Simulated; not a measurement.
# ZrS (Fm-3m): reference runs

Aim: a first look at ZrS with PBEsol, on the cell as given and on a disturbed one.

All numbers are computed with an electronic-structure code; they aren't measurements. Logs are shortened: lines on timing, memory, paths and dates and some standing lists are left out, and cuts for length are marked.

### 1 The crystal as given

It takes space group Fm-3m (No. 225, cubic). The conventional cell has a = 5.250 Å, b = 5.250 Å, c = 5.250 Å, α = 90.00°, β = 90.00°, γ = 90.00°. Zr (site symmetry m-3m) is surrounded by 6 S at 2.62 Å. S (site symmetry m-3m) is surrounded by 6 Zr at 2.62 Å.

### 2 Single point, PBEsol

input.yaml reads:

```yaml
crystal:
  lattice:
    - [0.0, 2.625, 2.625]
    - [2.625, 0.0, 2.625]
    - [2.625, 2.625, 0.0]
  atoms:
    - { symbol: Zr, position: [0.0, 0.0, 0.0] }
    - { symbol: S, position: [0.5, 0.5, 0.5] }
hamiltonian:
  xc: pbesol
  pseudopotentials: { kind: paw }
kpoints:
  mp_grid: { grid: [9, 9, 9] }
scf:
  occupations: { method: fermi_dirac, width: 0.05 }
output:
  forces: true
  stress: true
  eigenvalues: true
  write_density: true
  write_potential: true
  elf: true
  volumetric_format: npy
```

Potentials or basis: built-in PAW.

Run with:

```sh
dft run input.yaml --threads 2 --pin off --max-ram 5632MiB --backend cpu --events-out ev --progress --plain --runs-dir out
```

Standard output:

```text
Warning: RAYON_NUM_THREADS=2 ignored (pool sized by the plan → 2); use --threads N
Engine: dft, aarch64-unknown-linux-gnu
Pseudopotentials: kind: paw
Pseudopotential: Zr, paw, valence charge 12, recommended cutoff 420 eV (normal), Zr.paw
Pseudopotential: S, paw, valence charge 6, recommended cutoff 420 eV (normal), S.paw
Functional definition: PBEsol
  exchange = pbesol_x
  correlation = pbesol_c
Crystal: 2 atoms, lattice volume = 36.176 Å³
Basis set: ecut = 420 eV, 725 PW (Γ), exchange–correlation on 50×50×50 points (8 copies of the dense FFT grid, shifted against one another)
Bands: 13, of which v1, the nominal top of the filled ones, is band 9 counted from 1 (8 counted from 0)
Symmetry: 48 space group operations
Space group: Fm-3m (ITA 225), of the structure as read, at distance tolerance 3.3e-5 Å
k-points: 35 of 729
Non-local potential: Zr, projectors of the file, l = 0: 3, l = 1: 2, l = 2: 2, l = 3: 2
Non-local potential: S, projectors of the file, l = 0: 2, l = 1: 2, l = 2: 2
PAW form: soft (Blöchl's): semilocal exchange-correlation on the pseudo side does not see the compensation charge
PAW frozen core: Zr, regenerated for the run's functional, and the local potential with it (the file was generated under x = pbe(κ = 0.804, μ = 0.2195149727645171), c = pbe(β = 0.06672455060314922))
PAW frozen core: S, regenerated for the run's functional, and the local potential with it (the file was generated under x = pbe(κ = 0.804, μ = 0.2195149727645171), c = pbe(β = 0.06672455060314922))
PAW one-centre angular grid: Zr, 590 points (default); XC on 64 Gauss nodes
PAW one-centre angular grid: S, 110 points (default); XC on 64 Gauss nodes
Initial density: superposition of atomic densities (neutral atoms: chi_scale 0, normalization atom), corrected by the library's trained network
Initial wavefunctions: pseudopotential atomic-orbital guess
Functional: x = pbesol(κ = 0.804, μ = 0.12345679012345678), c = pbesol(β = 0.046)
SCF iter   1: F=—  HF=-5016.574450 eV  |F-HF|=—  |Δ(HF+E_count)|=         —  Δρ=4.28e-3  dr2=7.83e-3  ethr=1.77e-3  ⟨swp⟩=5.3  Hψ=5688  notcnv=0
automatic band count: the SCF goes on with 17 bands, as 13 were too few: the levels above may hold too much charge
preconditioner: auto → none  [insulator: Δε(μ)=0.122 eV  Ē_g=11.406 eV  σ=0.050 eV  W_gap=0.50  n_scr=14 (ndim 8)  ℏωp=19.5 eV  f_vac=0.000  D(μ)=1.41/eV (n_scr^D=14)  ε∞_Penn≈3.9]
SCF iter   2: F=—  HF=-5016.570333 eV  |F-HF|=—  |Δ(HF+E_count)|=   4.12e-3  Δρ=2.06e-3  dr2=1.66e-3  ethr=4.35e-5  ⟨swp⟩=2.0  Hψ=1064  notcnv=0  defer=25
SCF iter   3: F=—  HF=-5016.570051 eV  |F-HF|=—  |Δ(HF+E_count)|=   2.83e-4  Δρ=3.49e-4  dr2=4.72e-5  ethr=9.22e-6  ⟨swp⟩=2.1  Hψ=717  notcnv=0  defer=26
SCF iter   4: F=—  HF=-5016.570059 eV  |F-HF|=—  |Δ(HF+E_count)|=   8.09e-6  Δρ=2.15e-4  dr2=1.95e-5  ethr=2.62e-7  ⟨swp⟩=2.0  Hψ=855  notcnv=0  defer=26
SCF iter   5: F=—  HF=-5016.570052 eV  |F-HF|=—  |Δ(HF+E_count)|=   6.67e-6  Δρ=9.16e-5  dr2=3.64e-6  ethr=1.09e-7  ⟨swp⟩=2.3  Hψ=823  notcnv=0  defer=26
SCF iter   6: F=—  HF=-5016.570051 eV  |F-HF|=—  |Δ(HF+E_count)|=   1.40e-6  Δρ=2.29e-5  dr2=2.26e-7  ethr=2.02e-8  ⟨swp⟩=2.6  Hψ=789  notcnv=0  defer=26
SCF iter   7: F=-5016.570050 eV  HF=-5016.570050 eV  |F-HF|=2.91e-9  |Δ(HF+E_count)|=   8.96e-8  Δρ=3.12e-6  dr2=4.16e-9  ethr=5.56e-10  ⟨swp⟩=10.9  Hψ=3263  notcnv=0
SCF 1 converged in 7 iterations: F = -5016.570050 eV  dr2 = 4.16e-9
SCF converged after 7 iterations
Free energy (F): -5016.570050 eV
Harris-Foulkes:  -5016.570050 eV  (|F-HF|=2.91e-9)
Internal energy: -5016.558135 eV  (E = F + TS)
E sigma→0 (E₀):  -5016.564093 eV
Entropy (-TS):   -0.011915 eV (-5.958 meV/atom)
Fermi energy:    14.413147 eV
--- Per-component energies (eV) ---
  E_band       = -74.084531
  E_kinetic    = 443.604419
  E_local      = -699.801699  (includes V_loc(G=0)·N_el)
  E_nonlocal   = 109.498151
  E_hartree    = 219.766742
  E_xc         = -258.543481
  E_vxc        = -280.423728  (∫ρ·V_xc dr)
  E_paw        = -3484.330496  (= ΣΔE_a)
  E_vpaw       = -86.496656  (= ΣTr[D̂ρ^β])
  E_aug_tail   = 0.000025  (compensation charges beyond the density's cutoff)
  E_ewald      = -1346.979466
  E_core_change = 0.227670  (= ΣΔE_core)
  E_smearing   = -0.011915  (= −TS)
  E_closure    = -0.000000  (closes the sum)
  Σ components = -5016.570050   (vs F -5016.570050, Δ=0.00e0)
--- Forces (eV/Å), atoms counted from 1 ---
  atom   1  Zr    -0.00000000     0.00000000    -0.00000000
  atom   2  S      0.00000000    -0.00000000     0.00000000
  max |Σ_I F_I| component: 3.12e-30 eV/Å
--- Stress (GPa, compression-positive) ---
       -6.483767       0.000000       0.000000
        0.000000      -6.483767       0.000000
        0.000000      -0.000000      -6.483767
  P = ⅓ Tr σ = -6.4838 GPa (-64.838 kbar)
--- Band table (eV; the first three rows and the last of 35) ---
  k-point 0: bands = ["-35.4203", "-13.4107", "-13.4107", "-13.4107", "-1.3418", "10.9710", "10.9710", "10.9710", "13.1100", "13.1100", "13.1100", "13.7792", "13.7792", "16.2689", "21.6046", "26.6190", "26.6190"]
  k-point 1: bands = ["-35.4173", "-13.4533", "-13.4144", "-13.4144", "-1.1863", "10.1122", "10.4179", "10.4179", "13.3705", "13.3705", "13.4108", "14.5533", "14.5533", "16.9624", "22.0967", "25.6994", "26.0149"]
  k-point 2: bands = ["-35.4095", "-13.5587", "-13.4235", "-13.4235", "-0.7693", "8.6415", "9.5596", "9.5596", "13.8467", "14.0053", "14.0053", "16.1662", "16.1662", "18.3176", "22.5337", "24.3504", "24.3504"]
  k-point 34: bands = ["-35.3864", "-13.6271", "-13.5836", "-13.5212", "-0.1727", "8.0871", "8.6697", "8.6872", "14.0441", "14.9788", "16.2411", "16.8068", "17.1022", "21.2686", "22.0245", "22.6648", "23.7687"]
```

Wall time 1.9 s (2 threads of Arm Neoverse V2, shared host); peak memory 0.3 GiB.

Results:

* Free energy: -5016.5701 eV
* Pressure: -6.5 GPa
* Band gap on the k mesh: none (metal or under the smearing width)

Levels at points of the mesh, in eV from the Fermi level:
| k point | band 6 | band 7 | band 8 | band 9 | band 10 | band 11 | band 12 | band 13 |
| --- | --- | --- | --- | --- | --- | --- | --- | --- |
| (0.00, 0.00, 0.00) | -3.44 | -3.44 | -3.44 | -1.30 | -1.30 | -1.30 | -0.63 | -0.63 |

Caveat: the PAW data sets come from PBE, with cores solved anew for the run's functional, which leaves a small shift of forces and pressure.

### 3 Single point, PBEsol (atoms moved at random, drawn with an rms of 0.05 Å)

input.yaml reads:

```yaml
crystal:
  lattice:
    - [0.0, 2.625, 2.625]
    - [2.625, 0.0, 2.625]
    - [2.625, 2.625, 0.0]
  atoms:
    - { symbol: Zr, position: [0.005833, 0.014838, -0.014813] }
    - { symbol: S, position: [0.502199, 0.492595, 0.49429] }
hamiltonian:
  xc: pbesol
  pseudopotentials: { kind: paw }
kpoints:
  mp_grid: { grid: [9, 9, 9] }
scf:
  occupations: { method: fermi_dirac, width: 0.05 }
output:
  forces: true
  stress: true
  eigenvalues: true
```

Potentials or basis: built-in PAW.

Run with:

```sh
dft run input.yaml --threads 2 --pin off --max-ram 5632MiB --backend cpu --events-out ev --progress --plain --runs-dir out
```

Standard output:

```text
Warning: RAYON_NUM_THREADS=2 ignored (pool sized by the plan → 2); use --threads N
[... 7 set-up lines as earlier in the session ...]
Crystal: 2 atoms, lattice volume = 36.176 Å³
Basis set: ecut = 420 eV, 725 PW (Γ), exchange–correlation on 50×50×50 points (8 copies of the dense FFT grid, shifted against one another)
Bands: 13, of which v1, the nominal top of the filled ones, is band 9 counted from 1 (8 counted from 0)
Symmetry: 1 space group operations
Space group: P1 (ITA 1), of the structure as read, at distance tolerance 3.3e-5 Å
k-points: 365 of 729 (time reversal used)
[... 10 set-up lines as earlier in the session ...]
SCF iter   1: F=—  HF=-5016.561324 eV  |F-HF|=—  |Δ(HF+E_count)|=         —  Δρ=4.22e-3  dr2=7.56e-3  ethr=1.77e-3  ⟨swp⟩=5.4  Hψ=60050  notcnv=0
automatic band count: the SCF goes on with 17 bands, as 13 were too few: the levels above may hold too much charge
preconditioner: auto → Kerker (q_TF=auto, 2.429 Å⁻¹)  [metal: Δε(μ)=0.006 eV  Ē_g=11.404 eV  σ=0.050 eV  W_gap=0.03  n_scr=14 (ndim 8)  ℏωp=19.5 eV  f_vac=0.000  D(μ)=1.42/eV (n_scr^D=14)]
SCF iter   2: F=—  HF=-5016.557886 eV  |F-HF|=—  |Δ(HF+E_count)|=   3.44e-3  Δρ=2.74e-3  dr2=3.25e-3  ethr=4.20e-5  ⟨swp⟩=1.4  Hψ=9558  notcnv=0  defer=255
SCF iter   3: F=—  HF=-5016.556952 eV  |F-HF|=—  |Δ(HF+E_count)|=   9.34e-4  Δρ=6.39e-4  dr2=1.05e-4  ethr=1.81e-5  ⟨swp⟩=2.1  Hψ=7465  notcnv=0  defer=255
SCF iter   4: F=—  HF=-5016.556928 eV  |F-HF|=—  |Δ(HF+E_count)|=   2.41e-5  Δρ=1.92e-4  dr2=1.04e-5  ethr=5.83e-7  ⟨swp⟩=2.8  Hψ=8547  notcnv=0  defer=255
SCF iter   5: F=—  HF=-5016.556938 eV  |F-HF|=—  |Δ(HF+E_count)|=   9.70e-6  Δρ=3.93e-5  dr2=5.71e-7  ethr=5.78e-8  ⟨swp⟩=1.0  Hψ=5406  notcnv=0  defer=258
SCF iter   6: F=-5016.556938 eV  HF=-5016.556938 eV  |F-HF|=3.91e-8  |Δ(HF+E_count)|=   4.99e-8  Δρ=1.18e-5  dr2=6.38e-8  ethr=5.56e-10  ⟨swp⟩=7.5  Hψ=25385  notcnv=0
SCF 1 converged in 6 iterations: F = -5016.556938 eV  dr2 = 6.38e-8
SCF converged after 6 iterations
Free energy (F): -5016.556938 eV
Harris-Foulkes:  -5016.556938 eV  (|F-HF|=3.91e-8)
Internal energy: -5016.545140 eV  (E = F + TS)
E sigma→0 (E₀):  -5016.551039 eV
Entropy (-TS):   -0.011798 eV (-5.899 meV/atom)
Fermi energy:    14.399855 eV
--- Per-component energies (eV) ---
  E_band       = -74.060244
  E_kinetic    = 443.728046
  E_local      = -700.626770  (includes V_loc(G=0)·N_el)
  E_nonlocal   = 109.516265
  E_hartree    = 220.147150
  E_xc         = -258.577678
  E_vxc        = -280.468038  (∫ρ·V_xc dr)
  E_paw        = -3484.341196  (= ΣΔE_a)
  E_vpaw       = -86.509069  (= ΣTr[D̂ρ^β])
  E_aug_tail   = 0.000025  (compensation charges beyond the density's cutoff)
  E_ewald      = -1346.618652
  E_core_change = 0.227670  (= ΣΔE_core)
  E_smearing   = -0.011798  (= −TS)
  E_closure    = -0.000000  (closes the sum)
  Σ components = -5016.556938   (vs F -5016.556938, Δ=0.00e0)
--- Forces (eV/Å), atoms counted from 1 ---
  atom   1  Zr    -0.14907636     0.06090871    -0.30934952
  atom   2  S      0.14908289    -0.06091181     0.30936251
  max |Σ_I F_I| component: 1.30e-5 eV/Å
--- Stress (GPa, compression-positive) ---
       -6.321007       0.025256      -0.126450
        0.025256      -6.545703       0.051941
       -0.126450       0.051941      -5.530309
  P = ⅓ Tr σ = -6.1323 GPa (-61.323 kbar)
--- Band table (eV; the first three rows and the last of 365) ---
  k-point 0: bands = ["-35.4133", "-13.4082", "-13.4051", "-13.4042", "-1.3407", "10.9092", "10.9196", "10.9215", "13.1118", "13.1584", "13.1818", "13.8021", "13.8587", "16.2593", "21.5688", "26.6131", "26.6204"]
  k-point 1: bands = ["-35.4103", "-13.4489", "-13.4103", "-13.4083", "-1.1853", "10.0310", "10.3932", "10.4597", "13.3218", "13.3687", "13.4367", "14.5967", "14.6563", "16.9546", "22.0616", "25.6455", "26.0041"]
  k-point 2: bands = ["-35.4025", "-13.5547", "-13.4195", "-13.4175", "-0.7687", "8.6142", "9.5533", "9.5840", "13.8039", "13.9896", "14.0057", "16.2039", "16.2466", "18.3067", "22.5241", "24.2797", "24.3295"]
  k-point 364: bands = ["-35.3859", "-13.7378", "-13.4630", "-13.4424", "0.1507", "6.6640", "8.5383", "8.6103", "15.2680", "15.8029", "15.9248", "17.3435", "18.8708", "19.5556", "20.8758", "21.4643", "23.4680"]
```

Wall time 8.8 s (2 threads of Arm Neoverse V2, shared host); peak memory 0.52 GiB.

Results:

| Quantity | Value |
| --- | --- |
| Free energy | -5016.5569 eV |
| Pressure | -6.1 GPa |
| Largest force | 0.349 eV/Å |
| Band gap on the k mesh | none (metal or under the smearing width) |

Forces in eV/Å, atoms in the order of the input:
```
Zr  -0.149  0.061 -0.309
S    0.149 -0.061  0.309
```

Stress tensor (GPa, compression positive):
```
-6.32  0.03 -0.13
 0.03 -6.55  0.05
-0.13  0.05 -5.53
```

Levels at points of the mesh, in eV from the Fermi level:
| k point | band 5 | band 6 | band 7 | band 8 | band 9 | band 10 | band 11 | band 12 | band 13 | band 14 |
| --- | --- | --- | --- | --- | --- | --- | --- | --- | --- | --- |
| (0.00, 0.00, 0.00) | -15.74 | -3.49 | -3.48 | -3.48 | -1.29 | -1.24 | -1.22 | -0.60 | -0.54 | 1.86 |

Caveat: the PAW data sets come from PBE, with cores solved anew for the run's functional, which leaves a small shift of forces and pressure.
